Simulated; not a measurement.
A plane-wave DFT run (scalar-relativistic PAW potentials unless the input names others): input and command.

```yaml
crystal:
  lattice:
    - [4.2171526557, 0.0, 0.0]
    - [-2.1085763279, 3.6521613315, 0.0]
    - [0.0, 0.0, 25.2903286472]
  atoms:
    - { symbol: Ga, position: [0.3333333333, 0.6666666667, 0.2965560513] }
    - { symbol: Ga, position: [0.6666666667, 0.3333333333, 0.2965560513] }
    - { symbol: "Y", position: [0.0, 0.0, 0.3779336308] }
    - { symbol: Ga, position: [0.3333333333, 0.6666666667, 0.4593112103] }
    - { symbol: Ga, position: [0.6666666667, 0.3333333333, 0.4593112103] }
    - { symbol: "Y", position: [0.0, 0.0, 0.5406887897] }
    - { symbol: Ga, position: [0.3333333333, 0.6666666667, 0.6220663692] }
    - { symbol: Ga, position: [0.6666666667, 0.3333333333, 0.6220663692] }
    - { symbol: "Y", position: [0.0, 0.0, 0.7034439487] }
basis:
  ecutwfc: 420
kpoints:
  mp_grid: { grid: [9, 9, 1] }
hamiltonian:
  xc: pbe
scf:
  occupations: { method: gaussian, width: 0.1 }
  max_iter: 3
output:
  forces: true
  eigenvalues: true
  stress: true
efield:
  axis: 3
  dipole_correction: true
  ramp_width: 0.04
```

```bash
dft run input.yaml --threads 1 --pin off --max-ram 2560MiB --backend cpu --events-out ev --progress --plain --runs-dir out
```

Abridged log:
```
Basis set: ecut = 420 eV, 7567 PW (Γ), exchange–correlation on 60×60×360 points (8 copies of the dense FFT grid, shifted against one another)
Bands: 67, of which v1, the nominal top of the filled ones, is band 56 counted from 1 (55 counted from 0)
Symmetry: 12 space group operations
k-points: 12 of 81
SCF iter   1: F=—  HF=-34247.268835 eV  |F-HF|=—  |Δ(HF+E_count)|=         —  Δρ=3.50e-3  dr2=2.63e0  ethr=1.77e-3  p=0.096 e·Å  D=4.47e-2 V/Å  ΔV_dip=-1.13 eV  dr2_dipole=2.28e0  V_vac-E_F(+/−)=3.34/4.47 eV  ⟨swp⟩=7.2  Hψ=8304  notcnv=0
efield: sawtooth ramp at fractional position 0.9800 (placed from the atoms, in the widest stretch of the axis that holds none; the zero of the levels goes with the place), width 0.0400; the density the first Hamiltonian is built on has a dipole p = 0.096 e·Å; the dipole correction subtracts the counter field D = 4.47e-2 V/Å, which shifts the + side's vacuum level by -1.13 eV against the − side's; the planar-averaged density in the ramp window peaks in size at 8.6e-5 e/Å³
SCF iter   2: F=—  HF=-34247.228106 eV  |F-HF|=—  |Δ(HF+E_count)|=   4.07e-2  Δρ=1.32e-3  dr2=2.99e-2  ethr=1.77e-3  p=0.094 e·Å  D=4.36e-2 V/Å  ΔV_dip=-1.10 eV  dr2_dipole=1.85e-2  V_vac-E_F(+/−)=3.42/4.52 eV  ⟨swp⟩=7.6  Hψ=5039  notcnv=0
SCF iter   3: F=—  HF=-34247.228631 eV  |F-HF|=—  |Δ(HF+E_count)|=   5.25e-4  Δρ=1.04e-3  dr2=3.09e-2  ethr=2.70e-5  p=0.094 e·Å  D=4.35e-2 V/Å  ΔV_dip=-1.10 eV  dr2_dipole=1.55e-2  V_vac-E_F(+/−)=3.46/4.56 eV  ⟨swp⟩=7.2  Hψ=5132  notcnv=0
```

Q: What should be changed?

A: The fault is too few SCF iterations (scf.max_iter: not typed → 3, the first being the value of the sound run). Setting it back cures it. The log, from which this was withheld above, says: «Error: did not converge after 3 iterations: dr2 = 3.09e-2 (threshold 1.00e-7), under the density mixer `msr1`, which `scf.mixing.algorithm: auto` chose by the deck's other keys (type `scf.mixing.algorithm: msr1` to keep it); raise `scf.max_iter`, which need not help a stalled SCF, or adjust the mixing (`scf.mixing`) or, under a smearing, its width (`scf.occupations.width` …» The run stopped without converging. A reference run from the same start on usual settings converged with pressure -0.44 GPa (averaged over a cell that holds vacuum), largest force 0.567 eV/Å, no gap on the mesh.

The run took 20 s on 1 thread of Intel(R) Xeon(R) Platinum 8488C (Sapphire Rapids), with other jobs on the host, peak memory 0.65 GiB.